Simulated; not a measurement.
# Comparing deformations in LiNbO$_{3}$

The calculation used DFT r2SCAN, scalar-relativistic, plane waves, PAW. The runs took a 500 eV cutoff, a Γ-centred 6×6×6 mesh and Gaussian smearing (0.05 eV). No spin polarisation. Energies are free energies at this smearing, counted from the undisturbed cell; pressure is positive in compression.

Reference structure (relaxed at this level; this form isn't the usual structure):

```
Li Nb O
1.0
     2.60451    1.50371    4.73865
    -2.60451    1.50371    4.73865
     0.00000   -3.00742    4.73865
Li Nb O
2 2 6
Direct
  0.35668 0.35668 0.35668
  0.64332 0.64332 0.64332
  0.14378 0.14378 0.14378
  0.85622 0.85622 0.85622
  0.56169 0.95604 0.21559
  0.21559 0.56169 0.95604
  0.95604 0.21559 0.56169
  0.43831 0.04396 0.78441
  0.78441 0.43831 0.04396
  0.04396 0.78441 0.43831
```

The cell is strained by ε times a Voigt pattern (xx, yy, zz, yz, xz, xy; engineering shear) with fractional coordinates fixed. τ = (1/V0) dE/dε comes from the stress tensor. Of each scan, only the three points used here are listed.

| pattern | ε | τ (GPa) |
| --- | --- | --- |
| (1, 1, 0, 0, 0, 0) | -0.0250 | -30.86 |
| (1, 1, 0, 0, 0, 0) | 0.0000 | 0.04 |
| (1, 1, 0, 0, 0, 0) | 0.0250 | 25.77 |
| (0, 0, 1, 0, 0, 0) | -0.0250 | -6.66 |
| (0, 0, 1, 0, 0, 0) | 0.0000 | -0.01 |
| (0, 0, 1, 0, 0, 0) | 0.0250 | 5.97 |
| (0, 0, 0, 0, 1, 0) | -0.0200 | -2.03 |
| (0, 0, 0, 0, 1, 0) | 0.0000 | 0.00 |
| (0, 0, 0, 0, 1, 0) | 0.0100 | 0.99 |

Question: Which constants do the scans give, and which deformation costs least for the same size of strain tensor?

Answer: The slope dτ/dε at zero (parabola through three points) is pᵀCp: (1, 1, 0, 0, 0, 0) gives C11 + C22 + 2 C12 = 1133 GPa; (0, 0, 1, 0, 0, 0) gives C33 = 253 GPa; (0, 0, 0, 0, 1, 0) gives C55 = 100 GPa. The size of the strain tensor, ε:ε, is ε² times 2.0, 1.0, 0.5. Per unit of it the stiffnesses are 566, 253, 200 GPa, so (0, 0, 0, 0, 1, 0) is the softest of these: at ε:ε = (1 %)² the quadratic term costs 0.69 meV/atom against 1.97 for the stiffest. These are clamped-ion values.

Forces appear on the atoms along this scan, and letting them relax would lower the energy and soften the response.

Cost: 30 of the runs behind this (r2SCAN single point; inputs of 10 atoms) took 7.2 to 28 s of wall time each (median 8 s), on 2 threads of AMD EPYC 7R43 (Zen 3). Launch command: `dft run input.yaml --threads 2 --pin off --max-ram 5120MiB --backend cpu --events-out ev --progress --plain --runs-dir out`. The hosts were shared, so the times are rough. The program was a development build.
